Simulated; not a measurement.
# Conduction electrons in LiPd (Pm-3m)

```
Li Pd
1.0
     2.93910    0.00000    0.00000
     0.00000    2.93910    0.00000
     0.00000    0.00000    2.93910
Li Pd
1 1
Direct
  0.00000 0.00000 0.00000
  0.50000 0.50000 0.50000
```

Computed, not measured; unless marked otherwise by PBEsol, all-electron LAPW, scalar-relativistic. k mesh 12×12×12, fine mesh 20×20×20, Fermi-Dirac smearing of 0.100 eV, basis error target 1 meV/atom. The cell was relaxed by PAW under this functional.

Levels and slopes are solved on a 20×20×20 mesh, and each state is taken as quadratic over its cell.

Question: What is the density of states at the Fermi level, and which bare Sommerfeld coefficient follows?

Answer: N(E_F) = 0.439 states/eV/atom (both spins), so γ = (π²/3) k_B² N(E_F) = 1.04 mJ/(mol-atom K²) without electron-phonon or spin-fluctuation enhancement.

Question: What Drude plasma energy and σ/τ do the band velocities give?

Answer: (ħω_p,α)² = (e²/ε₀VN_k) Σ_nkσ (∂E/∂k_α)² δ(E − E_F) gives ħω_p = (7.44, 7.44, 7.44) eV along x, y, z, and σ/τ = ε₀ω_p² = 11.3×10²⁰ Ω⁻¹m⁻¹s⁻¹ along x. Weighted by the density of states, the mean Fermi speed is 0.625×10⁶ m/s; the surface has an area of 17.7 Å⁻² for each spin direction.

Question: Which bands cross the Fermi level, and what do they carry?

Answer: 

```json
{"band": "1", "filled part": "1.00", "N (states/eV/cell)": "0.0214", "speed (10⁶ m/s)": "0.227", "5th to 95th percentile": "0.18 to 0.28", "area (Å⁻²)": "0.156", "filling": "nearly full"}
{"band": "2", "filled part": "0.99", "N (states/eV/cell)": "0.412", "speed (10⁶ m/s)": "0.181", "5th to 95th percentile": "0.08 to 0.28", "area (Å⁻²)": "2.4", "filling": "nearly full"}
{"band": "3", "filled part": "0.51", "N (states/eV/cell)": "0.445", "speed (10⁶ m/s)": "1.06", "5th to 95th percentile": "0.31 to 1.30", "area (Å⁻²)": "15.1", "filling": "partly filled"}
```

Question: Map the plane k₃ = 0 of the mesh: how many bands lie under the Fermi level at each point, counted from the least on the plane?

Answer: k₁ runs to the right and k₂ upwards, each from −½ to ½ with 0 in the middle (the axes needn't be at right angles):
```
11111111222221111111
11122222222222222211
11222222222222222221
11222222222222222221
11222222222222222221
11222222222222222221
11222222222222222221
12222222222222222222
12222222222222222222
22222222222222222222
12222222222222222222
12222222222222222222
11222222222222222221
11222222222222222221
11222222222222222221
11222222222222222221
11222222222222222221
11122222222222222211
11111111222221111111
01111111112111111111
```

Question: On PAW files the program sums the optical response inside the mesh cells, interband lines and its own Drude term. Where does ε₁ rise through zero (a sharp plasmon if ε₂ is small there), and how much light is reflected?

Answer: 

```json
{"Fine mesh": "20, 20, 20", "Window top": "30 eV", "Line width": "0.1 eV", "Drude damping": "0.1 eV", "ε₁ rises through zero at x": "7.53, 17.81 eV", "ε₂ there x": "1.32, 1.21", "Plasma energy (x, y, z)": "7.214, 7.214, 7.214 eV", "Reflectivity at 1 eV, x-polarised": "0.9258", "Reflectivity at 2 eV, x-polarised": "0.6084", "Reflectivity at 3 eV, x-polarised": "0.5517"}
```

The plasma energy here is the program's own sum at the run's smearing; it differs from the value above by up to 3 %, through mesh and smearing.

Question: What does PAW give for the same cell?

Answer: N(E_F) = 0.439 states/eV/atom and ħω_p,x = 7.43 eV.

Known limits: these sums move with the mesh, by several per cent and more for small sheets; frozen-core PAW files fitted under PBE, their cores solved anew for the functional of the run.

Of two timed runs behind this (PBEsol band structure; inputs of 2 atoms), the shorter took 60 s of wall time and the longer 1.9 min, on one thread of Arm Neoverse V1. Launch command: `dft run input.yaml --threads 1 --pin off --max-ram 3072MiB --backend cpu --events-out ev --progress --plain --runs-dir out`. The hosts were shared with other jobs. The program was a development build.
